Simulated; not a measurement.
# Calculated field gradients at the nuclei for LiTi2P3O12

The cell is a computed structure from the Materials Project (it need not be an observed phase), taken as it stands.

Space group C2 (No. 5); a = 14.9676, b = 8.7182, c = 8.6547 Å, β = 125.31°.

| site | Wyckoff | site symmetry | x | y | z |
| --- | --- | --- | --- | --- | --- |
| Li | 4c | 1 | 0.7461 | 0.9379 | 0.6893 |
| Ti3 | 4c | 1 | 0.6120 | 0.2527 | 0.8395 |
| Ti4 | 4c | 1 | 0.6108 | 0.7508 | 0.3331 |
| P7 | 2b | 2 | 0.5000 | 0.9716 | 0.5000 |
| P8 | 4c | 1 | 0.1454 | 0.1121 | 0.0022 |
| P10 | 4c | 1 | 0.1406 | 0.8969 | 0.4993 |
| P12 | 2a | 2 | 0.5000 | 0.0342 | 0.0000 |
| O13 | 4c | 1 | 0.8504 | 0.8508 | 0.3220 |
| O14 | 4c | 1 | 0.4663 | 0.3382 | 0.6817 |
| O16 | 4c | 1 | 0.5671 | 0.0694 | 0.6800 |
| O17 | 4c | 1 | 0.4138 | 0.8699 | 0.4976 |
| O20 | 4c | 1 | 0.7641 | 0.1875 | 0.0036 |
| O22 | 4c | 1 | 0.1580 | 0.9348 | 0.0081 |
| O25 | 4c | 1 | 0.1484 | 0.0737 | 0.4928 |
| O26 | 4c | 1 | 0.7640 | 0.8305 | 0.5055 |
| O28 | 4c | 1 | 0.4187 | 0.1384 | 0.0061 |
| O30 | 4c | 1 | 0.8382 | 0.1445 | 0.8058 |
| O31 | 4c | 1 | 0.5662 | 0.9313 | 0.1769 |
| O34 | 4c | 1 | 0.4656 | 0.6679 | 0.1685 |

One atom of each set is listed; the run and its k-mesh use a cell of 36 atoms with edges of 8.66, 8.66, 8.65 Å.

Computed with an electronic-structure code: DFT, PBE, plane waves and PAW, scalar-relativistic, 420 eV cutoff, Γ-centred 3×3×3 k-points, Fermi–Dirac smearing 0.02 eV.

V_zz is the principal component of the electric field gradient with the largest magnitude, η = (V_xx − V_yy)/V_zz and C_Q = eQV_zz/h.

⁷Li: I = 3/2, Q = -40.10 mb; 47Ti: I = 5/2, Q = 302.0 mb; ¹⁷O: I = 5/2, Q = -25.58 mb. Q values from Pyykkö, Mol. Phys. 116, 1328 (2018).

Q: Which values are expected at the nuclei?

A: 

```
site  atoms                                                     first shell  V_zz (10²¹ V/m²)     η  C_Q (MHz)
  Li      2                     4 O at 1.99–2.14 Å; also 2 O at 2.87–3.04 Å              0.13  0.92     -0.122
 Ti3      2                                              6 O at 1.92–1.99 Å              1.70  0.58       12.4
 Ti4      2                                              6 O at 1.92–2.00 Å             -3.05  0.59      -22.3
  P7      1                                              4 O at 1.53–1.56 Å              0.23  0.23          –
  P8      2                                              4 O at 1.53–1.56 Å              1.15  0.94          –
 P10      2                                              4 O at 1.53–1.56 Å             -1.01  0.51          –
 P12      1                                                   4 O at 1.54 Å              0.91  0.60          –
 O13      2                       1 P at 1.53 Å, 1 Ti at 1.98 Å, angle 159°             10.13  0.06      -6.27
 O14      2                       1 P at 1.54 Å, 1 Ti at 1.93 Å, angle 159°              9.75  0.04      -6.03
 O16      2  1 P at 1.53 Å, 1 Ti at 1.96 Å, angle 158°; also 1 Li at 2.87 Å             10.00  0.09      -6.19
 O17      2                   1 P at 1.56 Å, 1 Ti at 2.00 Å, 1 Li at 2.05 Å              9.69  0.24      -5.99
 O20      2                       1 P at 1.53 Å, 1 Ti at 1.95 Å, angle 142°              9.33  0.18      -5.77
 O22      2                   1 P at 1.55 Å, 1 Ti at 1.99 Å, 1 Li at 2.14 Å              9.19  0.37      -5.69
 O25      2  1 P at 1.55 Å, 1 Ti at 1.93 Å, angle 146°; also 1 Li at 3.04 Å              9.32  0.11      -5.76
 O26      2                   1 P at 1.56 Å, 1 Li at 1.99 Å, 1 Ti at 2.00 Å              9.50  0.30      -5.87
 O28      2                       1 P at 1.54 Å, 1 Ti at 1.92 Å, angle 147°              9.53  0.15      -5.90
 O30      2                   1 P at 1.56 Å, 1 Ti at 1.99 Å, 1 Li at 2.13 Å              9.63  0.32      -5.96
 O31      2                       1 P at 1.54 Å, 1 Ti at 1.93 Å, angle 159°              9.67  0.05      -5.98
 O34      2                       1 P at 1.53 Å, 1 Ti at 1.92 Å, angle 165°              9.87  0.16      -6.10
```

At O13, O14, O16, O20, O25 and O28 and others V_zz points along the shorter of its two bonds, to P (within 8°) in each case. At O17, O22, O26 and O30 V_zz points along its shortest bond, to P (within 6°) in each case. At O31 V_zz points along the line of its two bonds (within 6°).

P has no stable isotope with a ground-state quadrupole moment in the table, so no C_Q is given.

With these PAW files V_zz is typically within 2 to 3 % of all-electron values, but misses above 10 % occur on Li. Where η is near 1 the sign of V_zz means little.

The run behind this (36 atoms in its input) took 1.7 min of wall time on one thread of Intel Xeon Platinum 8375C (Ice Lake). Launch command: `dft run input.yaml --threads 1 --pin off --max-ram 2560MiB --backend cpu --events-out ev --progress --plain --runs-dir out`. The host was shared, and the program was a development build.
